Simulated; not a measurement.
# CdPS3: the cost of one run

Program: an electronic-structure code. Level of theory: DFT PBE, plane waves, PAW, scalar-relativistic, no spin polarisation. These are calculated values, not measurements.

## 1. The starting structure

The cell holds 10 atoms (Cd2P2S6): a = 6.268 Å, b = 6.268 Å, c = 7.477 Å, α = 65.22°, β = 90.00°, γ = 60.00°.

Structure file:

```xyz
10
Lattice="3.1341 5.4285 0.0000 -3.1341 5.4285 0.0000 -3.1341 1.8095 6.5429" Properties=species:S:1:pos:R:3 pbc="T T T"
Cd   -3.1341    5.4285    6.4598
Cd   -0.0003    7.2382    0.0912
P    -3.1338    5.4283    1.1123
P     0.0003    7.2378    5.4116
S     1.1552    5.3637    1.7031
S    -2.0886    3.7471    1.7031
S    -2.2008    7.1747    1.7031
S    -4.3120    7.2861    4.8503
S    -1.0199    8.9082    4.8503
S    -0.9365    5.5197    4.8503
```

## 2. Molecular dynamics

Input file input.yaml:

```yaml
crystal:
  lattice:
    - [3.13415, 5.428505, 0.0]
    - [-3.13415, 5.428505, 0.0]
    - [-3.13415, 1.809498, 6.542911]
  atoms:
    - { symbol: Cd, position: [0.3291, 0.3418, 0.9873] }
    - { symbol: Cd, position: [0.67128, 0.65744, 0.01394] }
    - { symbol: P, position: [0.0567, 0.8866, 0.17] }
    - { symbol: P, position: [0.9424, 0.1152, 0.8271] }
    - { symbol: S, position: [0.7651, 0.1362, 0.2603] }
    - { symbol: S, position: [0.0987, 0.5048, 0.2603] }
    - { symbol: S, position: [0.3965, 0.8384, 0.2603] }
    - { symbol: S, position: [0.2303, 0.8648, 0.7413] }
    - { symbol: S, position: [0.9049, 0.489, 0.7413] }
    - { symbol: S, position: [0.6061, 0.1636, 0.7413] }
kpoints:
  mp_grid: { grid: [3, 3, 2] }
magnetization:
  spin_polarized: false
scf:
  occupations: { method: cold, width: 0.001 }
  eigensolver: { kind: davidson }
hamiltonian:
  pseudopotentials: { kind: paw }
  xc: pbe
basis:
  ecutwfc: 420
md:
  timestep: 1.0
  n_steps: 60
  ensemble: npt_langevin
  temperature: 300.0
  initial_velocities: maxwell_boltzmann
  seed: 984184
  pressure: 0.0
```

On the command line:

```console
$ dft run input.yaml --threads 2 --pin off --max-ram 2560MiB --backend cpu --events-out ev --progress --plain --runs-dir out
```

What time and memory should one allow on 2 threads of an x86-64 CPU, shared host?

About 3 min, with a peak of 0.62 GiB.
